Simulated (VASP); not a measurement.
ZnAg under changes of volume

One of the cells (16.032 Å³/atom); the others are scaled copies at fixed shape and fractional positions:

```
Ag Zn
1.0
     3.17690    0.00000    0.00000
     0.00000    3.17690    0.00000
     0.00000    0.00000    3.17690
Ag Zn
1 1
Direct
  0.00000 0.00000 0.00000
  0.50000 0.50000 0.50000
```

* Program: VASP 6.6.1
* Functional: PBE
* Potentials or basis: VASP PAW PBE potentials, release 64 (Ag, Zn)
* Cutoff: 520 eV
* k mesh: 8 × 8 × 8
* Occupations: fermi-dirac, width 0.05 eV
* Spin: no spin polarisation

```tsv
volume (Å³/atom)	energy over the lowest point (meV/atom)	pressure (GPa)
14.774	?	?
15.089	25.26	7.8
15.403	12.30	5.2
16.032	0.20	0.9
16.346	0.00	-0.9
16.660	3.11	-2.4
```

What does the run at 14.774 Å³/atom give?

Energy over the lowest point 43.60 meV/atom; pressure 10.7 GPa.

Worked out: A Birch-Murnaghan fit of order 3 (a polynomial in V^(-2/3)) to the other rows has its minimum at 16.20 Å³/atom with B0 = V·E''(V) = 92 GPa and B' = 5.5. It gives 43.71 meV/atom at 14.774 Å³/atom, against the run's 43.60, and -dE/dV = 10.9 GPa, against 10.7.

Energies are extrapolated to zero smearing.

Run times: 6 timed runs behind this (PBE equation of state; inputs of 2 atoms) needed 8.9 to 11 s of wall time each (median 9.9 s), on one MPI rank of Intel Xeon 6975P-C (Granite Rapids). Launch command: `mpirun -np 1 vasp_std > vasp.out`. The hosts were shared with other jobs.
